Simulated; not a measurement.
Here is a calculation.

Contents of input.yaml:

```yaml
crystal:
  lattice:
    - [0.0, 2.8084536552, 2.8084536552]
    - [2.8084536552, 0.0, 2.8084536552]
    - [2.8084536552, 2.8084536552, 0.0]
  atoms:
    - { symbol: Se, position: [0.5, 0.5, 0.5] }
    - { symbol: Ge, position: [0.0, 0.0, 0.0] }
hamiltonian:
  xc: lda
  pseudopotentials: { kind: paw }
kpoints:
  mp_grid: { grid: [6, 6, 6] }
scf:
  occupations: { method: fermi_dirac, width: 0.05 }
phonons:
  method: dfpt
```

Potentials or basis: built-in PAW.

Command:

```sh
$ dft run input.yaml --threads 2 --pin off --max-ram 5632MiB --backend cpu --events-out ev --progress --plain --runs-dir out
```

Task: Predict the highest phonon frequency at Γ, LO-TO splitting left out.

Result: 0 cm⁻¹.

Task: What does it give for the most unstable mode?

Result: 122i cm⁻¹.

Task: Predict the band gap on the k mesh.

Result: 0.16 eV, direct.

Phonon frequencies in cm⁻¹ (negative: imaginary):
```csv
q point,frequencies
"(0.000, 0.000, 0.000)",-122 -122 -122 0 0 0
```

Caveat: some modes are imaginary. A k mesh can miss the band edges.

The LDA phonon run behind this took 3.2 s on 2 threads of Intel Xeon Platinum 8488C (Sapphire Rapids), with a peak memory of 0.48 GiB. The host was shared with other jobs. The program was a development build.
